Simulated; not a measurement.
MgF2 from a database structure, 12 atoms and 96 valence electrons in a cell of about 120 Å³, was run 9 times in a PAW code, each time on 1 × NVIDIA H100 80GB HBM3 with 2 threads of AMD EPYC 7R13 Processor (Zen 3), on a shared host.

```tsv
run	k mesh	irreducible k	cutoff (eV)	plane waves	bands	SCF iterations	wall time	peak host memory (GiB)
relaxation, PBE	6×6×6	24	420	2517	60	18	17 s	1.3
relaxation, r2SCAN	6×6×6	24	500	2969	60	25	23 s	1.3
bands, PBE	6×6×6	24	420	2373	55	6	16 s	1.2
single point, r2SCAN	6×6×6	24	500	2969	55	6	16 s	1.3
single point, HSE06	4×4×4	11	420	2373	55	13	57 s	2.3
field response, r2SCAN	4×4×4	27	500	2969	60	8	24 s	2.3
relaxation, PBEsol	6×6×6	24	420	2373	60	34	28 s	1.3
Γ phonons, PBEsol	4×4×4	36	420	2373	60	8	64 s	2.1
single point, PBE0	4×4×4	11	420	2373	55	15	30 s	2.3
```

The slowest run (Γ phonons, PBEsol) took about 4 times as long as the quickest (single point, r2SCAN).
